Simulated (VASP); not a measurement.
# CsI (Fm-3m) in VASP: reference runs

How does CsI come out in PBE? The cell is run as given and disturbed.

Everything below comes from runs of VASP 6.6.1. Logs are shortened: lines on timing, memory, paths and dates and some standing lists are left out, and cuts for length are marked.

## (1) The structure

Symmetry: Fm-3m, No. 225, cubic system. The conventional cell has a = 7.810 Å, b = 7.810 Å, c = 7.810 Å, α = 90.00°, β = 90.00°, γ = 90.00°. Cs (site symmetry m-3m) is surrounded by 6 I at 3.91 Å. I (site symmetry m-3m) is surrounded by 6 Cs at 3.91 Å.

The cell comes from a database or a generator and needn't be the stable form of this composition.

## (2) Single point, PBE

The input, INCAR:

```
PREC = Accurate
ENCUT = 520
EDIFF = 1E-7
ISMEAR = -1
SIGMA = 0.05
LREAL = False
LASPH = True
NELM = 60
ALGO = Normal
ISIF = 2
LWAVE = False
LCHARG = False
GGA = PE
NBANDS = 15
```

The input, KPOINTS:

```
regular mesh
0
Gamma
  6 6 6
```

The input, POSCAR:

```
CsI
1.0
    0.0000000000      3.9050812520      3.9050812520
    3.9050812520      0.0000000000      3.9050812520
    3.9050812520      3.9050812520      0.0000000000
Cs I
1 1
Direct
    0.0000000000      0.0000000000      0.0000000000
    0.5000000000      0.5000000000      0.5000000000
```

Potentials or basis: VASP PAW PBE potentials, release 64 (Cs_sv, I).

Launch:

```bash
$ cat potpaw_PBE.64/Cs_sv/POTCAR potpaw_PBE.64/I/POTCAR > POTCAR
$ mpirun -np 1 vasp_std > vasp.out
```

OUTCAR:

```text
PREC = Accurate
   ENCUT = 520
   EDIFF = 1E-7
   ISMEAR = -1
   LREAL = False
   LASPH = True
   NELM = 60
   ISIF = 2
   GGA = PE

 ion  position               nearest neighbor table
   1  0.000  0.000  0.000-
   2  0.500  0.500  0.500-

  LATTYP: Found a face centered cubic cell.
 ALAT       =     7.8101625040

  Lattice vectors:

 A1 = (   0.0000000000,   3.9050812520,   3.9050812520)
 A2 = (   3.9050812520,   0.0000000000,   3.9050812520)
 A3 = (   3.9050812520,   3.9050812520,   0.0000000000)

Analysis of symmetry for initial positions (statically):
=====================================================================
 Subroutine PRICEL returns:
 Original cell was already a primitive cell.

 Routine SETGRP: Setting up the symmetry group for a
 face centered cubic supercell.

 Subroutine GETGRP returns: Found 48 space group operations
 (whereof 48 operations were pure point group operations)
 out of a pool of 48 trial point group operations.

The static configuration has the point symmetry O_h .

Analysis of symmetry for dynamics (positions and initial velocities):
=====================================================================
 Subroutine PRICEL returns:
 Original cell was already a primitive cell.

 Routine SETGRP: Setting up the symmetry group for a
 face centered cubic supercell.

 Subroutine GETGRP returns: Found 48 space group operations
 (whereof 48 operations were pure point group operations)
 out of a pool of 48 trial point group operations.

The dynamic configuration has the point symmetry O_h .

 Subroutine INISYM returns: Found 48 space group operations
 (whereof 48 operations are pure point group operations),
 and found     1 'primitive' translations

----------------------------------------------------------------------------------------

                                     Primitive cell

  volume of cell :     119.1023

  direct lattice vectors                    reciprocal lattice vectors
     0.000000000  3.905081252  3.905081252    -0.128038309  0.128038309  0.128038309
     3.905081252  0.000000000  3.905081252     0.128038309 -0.128038309  0.128038309
     3.905081252  3.905081252  0.000000000     0.128038309  0.128038309 -0.128038309

  length of vectors
     5.522618869  5.522618869  5.522618869     0.221768856  0.221768856  0.221768856

  position of ions in fractional coordinates (direct lattice)
     0.000000000  0.000000000  0.000000000
     0.500000000  0.500000000  0.500000000

  ion indices of the primitive-cell ions
   primitive index   ion index
                 1           1
                 2           2

----------------------------------------------------------------------------------------

 KPOINTS: regular mesh

Automatic generation of k-mesh.
 Grid dimensions read from file:
 generate k-points for:    6    6    6

 Generating k-lattice:

  Cartesian coordinates                     Fractional coordinates (reciprocal lattice)
    -0.021339718  0.021339718  0.021339718     0.166666667  0.000000000  0.000000000
     0.021339718 -0.021339718  0.021339718     0.000000000  0.166666667  0.000000000
     0.021339718  0.021339718 -0.021339718     0.000000000  0.000000000  0.166666667

  Length of vectors
     0.036961476  0.036961476  0.036961476

  Shift w.r.t. Gamma in fractional coordinates (k-lattice)
     0.000000000  0.000000000  0.000000000

 Subroutine IBZKPT returns following result:
 ===========================================

 Found     16 irreducible k-points:

 Following reciprocal coordinates:
            Coordinates               Weight
  0.000000  0.000000  0.000000      1.000000
  0.166667  0.000000  0.000000      8.000000
  0.333333  0.000000  0.000000      8.000000
  0.500000  0.000000  0.000000      4.000000
  0.166667  0.166667  0.000000      6.000000
  0.333333  0.166667  0.000000     24.000000
[... 8 lines left out ...]
 -0.333333  0.333333  0.166667     24.000000
 -0.333333  0.500000  0.166667     12.000000
   k-points           NKPTS =     16   k-points in BZ     NKDIM =     16   number of bands    NBANDS=     15
   number of dos      NEDOS =    301   number of ions     NIONS =      2
   total plane-waves  NPLWV =  74088
   dimension x,y,z NGX =    42 NGY =   42 NGZ =   42
   dimension x,y,z NGXF=    84 NGYF=   84 NGZF=   84
   ions per type =               1   1
   NGX,Y,Z   is equivalent  to a cutoff of  12.64, 12.64, 12.64 a.u.
   NGXF,Y,Z  is equivalent  to a cutoff of  25.29, 25.29, 25.29 a.u.
 SYSTEM =  unknown system
   PREC   = accura    normal or accurate (medium, high low for compatibility)
   ISTART =      0    job   : 0-new  1-cont  2-samecut
   ICHARG =      2    charge: 1-file 2-atom 10-const
   ISPIN  =      1    spin polarized calculation?
   LNONCOLLINEAR =      F non collinear calculations
   LSORBIT =      F    spin-orbit coupling
   LASPH  =      T    aspherical Exc in radial PAW
   ENCUT  =  520.0 eV  38.22 Ry    6.18 a.u.  10.27 10.27 10.27*2*pi/ulx,y,z
   NELM   =     60;   NELMIN=  2; NELMDL= -5     # of ELM steps
   EDIFF  = 0.1E-06   stopping-criterion for ELM
   LREAL  =      F    real-space projection
   EDIFFG = 0.1E-05   stopping-criterion for IOM
   NSW    =      0    number of steps for IOM
   IBRION =     -1    ionic relax: 0-MD 1-quasi-New 2-CG
   NFREE  =      0    steps in history (QN), initial steepest desc. (CG)
   ISIF   =      2    stress and relaxation
   ISYM   =      2    0-nonsym 1-usesym 2-fastsym
   POTIM  = 0.5000    time-step for ionic-motion
   TEBEG  =    0.0;   TEEND  =   0.0 temperature during run
   PSTRESS=    0.0 pullay stress
   NELECT =      16.0000    total number of electrons
   NUPDOWN=      -1.0000    fix difference up-down
   EMIN   =  10.00;   EMAX   =-10.00  energy-range for DOS
   EFERMI =   0.00;   METHOD = LEGACY
   ISMEAR =    -1;   SIGMA  =   0.05  broadening in eV -4-tet -1-fermi 0-gaus
   EFERMI_NEDOS =   21; number of points for ismear=-14 and -15
   IALGO  =     38    algorithm
   IMIX   =      4    mixing-type and parameters
     AMIX     =   0.40;   BMIX     =  1.00
     AMIX_MAG =   1.60;   BMIX_MAG =  1.00
  volume/ion in A,a.u.               =      59.55       401.87
  Fermi-wavevector in a.u.,A,eV,Ry     =   0.838445  1.584432  9.564767  0.702991
  Thomas-Fermi vector in A             =   1.952501
   LORBIT       =      0    0 simple, 1 ext, 2 COOP (PROOUT), +10 PAW based schemes
   GGA     = PE    functional components
   LHFCALC =     F    Hartree Fock is set to
   AEXX    =    0.0000 exact exchange contribution
   IVDW    =     0    specifies the selected vdW correction
   LEPSILON=     F    determine dielectric tensor
   LRPA    =     F    only Hartree local field effects (RPA)
 non-spin polarized calculation
  energy-cutoff  :      520.00
  volume of cell :      119.10
 maximum number of plane-waves:      3250
 NGX is ok and might be reduce to    42
   NGX = 21   NGY = 21   NGZ = 21

 number of electron      15.9999997 magnetization

 Free energy of the ion-electron system (eV)
  ---------------------------------------------------
  ext. energy  EPLUGINS =         0.00000000
  ---------------------------------------------------
  free energy    TOTEN  =        -5.50630809 eV

  energy without entropy =       -5.50630809  energy(sigma->0) =       -5.50630809

 E-fermi :   0.3379     XC(G=0):  -6.7252

 val. band max:       -0.7532478498   @ k =   0.0000   0.0000   0.0000
 cond. band min:       3.1422195122   @ k =   0.0000   0.0000   0.0000
 fundamental gap:      3.8954673619
 Fermi energy:         0.3379218256

 k-point     1 :       0.0000    0.0000    0.0000
  band No.  band energies     occupation
      1     -20.7144      2.00000
      2     -10.9410      2.00000
      3      -7.5113      2.00000
      4      -7.5113      2.00000
      5      -7.5113      2.00000
      6      -0.7532      2.00000
      7      -0.7532      2.00000
      8      -0.7532      2.00000
      9       3.1422      0.00000
     10       4.9130      0.00000
     11       4.9130      0.00000
     12       4.9130      0.00000
     13       5.4617      0.00000
     14       5.4617      0.00000
     15       8.0732      0.00000

 k-point     2 :       0.1667    0.0000    0.0000
  band No.  band energies     occupation
      1     -20.7126      2.00000
      2     -10.9507      2.00000
      3      -7.5121      2.00000
      4      -7.5121      2.00000
      5      -7.5008      2.00000
      6      -0.9865      2.00000
      7      -0.8418      2.00000
      8      -0.8418      2.00000
      9       3.6658      0.00000
     10       4.8872      0.00000
     11       5.1686      0.00000
     12       5.1686      0.00000
     13       5.8290      0.00000
     14       5.8290      0.00000
     15       8.7847      0.00000

 k-point     3 :       0.3333    0.0000    0.0000
  band No.  band energies     occupation
      1     -20.7090      2.00000
      2     -10.9701      2.00000
      3      -7.5138      2.00000
      4      -7.5138      2.00000
      5      -7.4800      2.00000
      6      -1.3634      2.00000
      7      -1.0052      2.00000
      8      -1.0052      2.00000
      9       4.6657      0.00000
     10       5.1831      0.00000
     11       5.8808      0.00000
     12       5.8808      0.00000
     13       6.7635      0.00000
     14       6.7635      0.00000
     15       8.4609      0.00000
[... 199 lines left out ...]
 k-point    15 :      -0.3333    0.3333    0.1667
  band No.  band energies     occupation
      1     -20.7055      2.00000
      2     -10.9436      2.00000
      3      -7.5956      2.00000
      4      -7.5888      2.00000
      5      -7.4938      2.00000
      6      -1.2536      2.00000
      7      -1.0108      2.00000
      8      -1.0009      2.00000
      9       4.9922      0.00000
     10       5.1025      0.00000
     11       6.1837      0.00000
     12       6.1976      0.00000
     13       7.1480      0.00000
     14       7.8896      0.00000
     15       7.9544      0.00000

 k-point    16 :      -0.3333    0.5000    0.1667
  band No.  band energies     occupation
      1     -20.7050      2.00000
      2     -10.9261      2.00000
      3      -7.6453      2.00000
      4      -7.5982      2.00000
      5      -7.5139      2.00000
      6      -1.0952      2.00000
      7      -1.0165      2.00000
      8      -0.9205      2.00000
      9       4.3052      0.00000
     10       5.6576      0.00000
     11       5.7436      0.00000
     12       6.2717      0.00000
     13       7.0124      0.00000
     14       7.5738      0.00000
     15       8.3791      0.00000

------------------------ aborting loop because EDIFF is reached ----------------------------------------

  FORCE on cell =-STRESS in cart. coord.  units (eV):
  Direction    XX          YY          ZZ          XY          YZ          ZX
  --------------------------------------------------------------------------------------
  -------------------------------------------------------------------------------------
  Total        0.1243565      0.1243565      0.1243565      0.0000000      0.0000000     -0.0000000
  in kB        1.6728575      1.6728575      1.6728575      0.0000000      0.0000000     -0.0000000
  external PRESSURE =       1.6728575 kB  Pullay stress =       0.0000000 kB

 VOLUME and BASIS-vectors are now :
 -----------------------------------------------------------------------------
  energy-cutoff  :      520.00
  volume of cell :      119.10
      direct lattice vectors                 reciprocal lattice vectors
     0.000000000  3.905081252  3.905081252    -0.128038309  0.128038309  0.128038309
     3.905081252  0.000000000  3.905081252     0.128038309 -0.128038309  0.128038309
     3.905081252  3.905081252  0.000000000     0.128038309  0.128038309 -0.128038309

 POSITION                                       TOTAL-FORCE (eV/Angst)
 -----------------------------------------------------------------------------------
      0.00000      0.00000      0.00000         0.000000     -0.000000      0.000000
      3.90508      3.90508      3.90508        -0.000000      0.000000     -0.000000
 -----------------------------------------------------------------------------------
    total drift:                               -0.000000     -0.000000     -0.000000

  FREE ENERGIE OF THE ION-ELECTRON SYSTEM (eV)
  ---------------------------------------------------
  free  energy   TOTEN  =        -5.5063080910 eV

  energy  without entropy=       -5.5063080909  energy(sigma->0) =       -5.50630809
```

It took 36 s on 1 thread of Intel Xeon Platinum 8488C (Sapphire Rapids), shared host; peak memory 0.25 GiB.

Results:

```yaml
Free_energy: -5.5063 eV
Pressure: 0.2 GPa
Band_gap_on_the_k_mesh: 3.90 eV, direct
```

Levels at points of the mesh, in eV from the valence-band top:
| k point | band 4 | band 5 | band 6 | band 7 | band 8 | band 9 | band 10 | band 11 | band 12 | band 13 |
| --- | --- | --- | --- | --- | --- | --- | --- | --- | --- | --- |
| (0.00, 0.00, 0.00) | -6.76 | -6.76 | 0.00 | 0.00 | 0.00 | 3.90 | 5.67 | 5.67 | 5.67 | 6.21 |
| (0.50, 0.00, 0.00) | -6.76 | -6.72 | -0.77 | -0.33 | -0.33 | 5.86 | 6.34 | 7.35 | 7.35 | 8.23 |
| (0.50, 0.50, 0.00) | -6.82 | -6.82 | -0.29 | -0.10 | -0.10 | 4.48 | 5.87 | 6.98 | 7.34 | 7.88 |

Caveat: spin-orbit coupling is left out, which moves the levels of the heavy elements. As with any semilocal functional, this PBE gap is likely too small.

## (3) Single point, PBE (atoms moved at random, drawn with an rms of 0.05 Å)

INCAR: that of step 2 with these lines changed.

```diff
@@ -7,3 +7,3 @@
 LASPH = True
-NELM = 60
+NELM = 100
 ALGO = Normal
```

KPOINTS is that of step 2.

The input, POSCAR:

```
CsI
1.0
    0.0000000000      3.9050812520      3.9050812520
    3.9050812520      0.0000000000      3.9050812520
    3.9050812520      3.9050812520      0.0000000000
Cs I
1 1
Direct
    0.0010990000      0.0004290000     -0.0111390000
    0.5114740000      0.4935330000      0.4937930000
```

Potentials or basis: VASP PAW PBE potentials, release 64 (Cs_sv, I).

Launch:

```bash
$ cat potpaw_PBE.64/Cs_sv/POTCAR potpaw_PBE.64/I/POTCAR > POTCAR
$ mpirun -np 1 vasp_std > vasp.out
```

It took 4.4 min on 1 thread of Intel Xeon Platinum 8488C (Sapphire Rapids), shared host; peak memory 0.39 GiB.

Results (log left out):

```
Free energy            : -5.5048 eV
Pressure               : 0.2 GPa
Largest force          : 0.048 eV/Å
Band gap on the k mesh : 3.90 eV, direct
```

Forces on the atoms (eV/Å):
```
Cs  -0.006  0.047  0.011
I    0.006 -0.047 -0.011
```

Levels at points of the mesh, in eV from the valence-band top:
```tsv
k point	band 6	band 7	band 8	band 9	band 10	band 11
(0.00, 0.00, 0.00)	0.00	0.00	0.00	3.90	5.67	5.67
(0.50, 0.00, 0.00)	-0.77	-0.33	-0.33	5.86	6.34	7.34
(0.00, 0.50, 0.00)	-0.77	-0.33	-0.33	5.86	6.34	7.34
(0.00, 0.00, 0.50)	-0.77	-0.33	-0.33	5.86	6.34	7.34
(0.50, 0.50, 0.50)	-0.77	-0.33	-0.33	5.86	6.34	7.34
(0.50, 0.50, 0.00)	-0.29	-0.10	-0.10	4.49	5.87	6.98
(0.00, 0.50, 0.50)	-0.29	-0.10	-0.10	4.49	5.87	6.98
(0.50, 0.00, 0.50)	-0.29	-0.10	-0.10	4.49	5.87	6.98
```

Caveat: spin-orbit coupling is left out, which moves the levels of the heavy elements.
